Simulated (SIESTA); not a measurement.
**CoTe2: single point with PBE**

Slab: CoTe2, a slab with vacuum.

```xyz
6
Lattice="3.7574 0.0000 0.0000 -1.8787 3.2540 0.0000 0.0000 0.0000 23.2771" Properties=species:S:1:pos:R:3 pbc="T T T"
Te    1.8787    1.0847    7.5000
Co    0.0000    0.0000    8.8247
Te    0.0000    2.1693   10.1493
Te    1.8787    1.0847   13.1278
Co    0.0000    0.0000   14.4524
Te    0.0000    2.1693   15.7771
```

| Quantity | Value |
| --- | --- |
| Program | SIESTA 5.4.2 |
| Task | single point |
| Functional | PBE |
| Potentials or basis | PseudoDojo 0.4 standard (PBE files) |
| Basis | DZP (energy shift 0.003 Ry; two zetas on semicore shells) |
| Grid cutoff | 800 Ry |
| Energy shift | 0.003 Ry |
| k mesh | 6 × 6 × 1 |
| Occupations | fermi-dirac, width 0.05 eV |
| Spin | collinear spin, ferromagnetic start |
| Starting moments | [0.0, 2.0, 0.0, 0.0, 2.0, 0.0] μB |
| dipole correction | yes |

```
Largest force          : 0.821 eV/Å
Band gap on the k mesh : none (metal or under the smearing width)
Net moment             : 0.00 μB per cell
Hirshfeld charges      : Te +0.05; Co -0.10 e
Voronoi charges        : Te +0.09, +0.10; Co -0.19 e
Work function          : 4.62 eV
```

Forces in eV/Å, atoms in the order of the input:
```
Te   0.000  0.000 -0.821
Co   0.000  0.000  0.185
Te   0.000  0.000  0.654
Te   0.000  0.000 -0.654
Co   0.000  0.000 -0.185
Te   0.000  0.000  0.821
```

Stress tensor (GPa, compression positive):
```
1.25 0.00 0.00
0.00 1.25 0.00
0.00 0.00 2.15
```

Levels at points of the mesh, in eV from the Fermi level:
Spin up:
```tsv
k point	band 48	band 49	band 50	band 51	band 52	band 53
(0.00, 0.00, 0.00)	0.77	0.77	1.11	2.34	2.34	2.55
(0.50, 0.00, 0.00)	-0.87	-0.82	-0.75	1.35	1.89	1.98
(0.00, 0.50, 0.00)	-0.87	-0.82	-0.75	1.35	1.89	1.98
(0.50, 0.50, 0.00)	-0.87	-0.82	-0.75	1.35	1.89	1.98
```
Spin down:
| k point | band 46 | band 47 | band 48 | band 49 | band 50 | band 51 | band 52 | band 53 | band 54 | band 55 |
| --- | --- | --- | --- | --- | --- | --- | --- | --- | --- | --- |
| (0.00, 0.00, 0.00) | 0.61 | 0.61 | 0.77 | 0.77 | 1.11 | 2.34 | 2.34 | 2.55 | 2.55 | 4.78 |
| (0.50, 0.00, 0.00) | -0.93 | -0.93 | -0.87 | -0.82 | -0.75 | 1.35 | 1.89 | 1.98 | 2.41 | 4.09 |
| (0.00, 0.50, 0.00) | -0.93 | -0.93 | -0.87 | -0.82 | -0.75 | 1.35 | 1.89 | 1.98 | 2.41 | 4.09 |
| (0.50, 0.50, 0.00) | -0.93 | -0.93 | -0.87 | -0.82 | -0.75 | 1.35 | 1.89 | 1.98 | 2.41 | 4.09 |

Run time: 4.1 min on 1 thread of Arm Neoverse V2, on a shared host, peak memory 0.66 GiB.

Caveat: the starting moments collapsed, and a magnetic state may lie lower; Mulliken charges of long-ranged orbitals can have an unphysical sign; short orbitals over semicore shells can move pressures by several GPa; the basis of atomic orbitals isn't converged, which shifts pressures, moduli and gaps. Spin-orbit coupling is left out, which matters for the levels of Te.
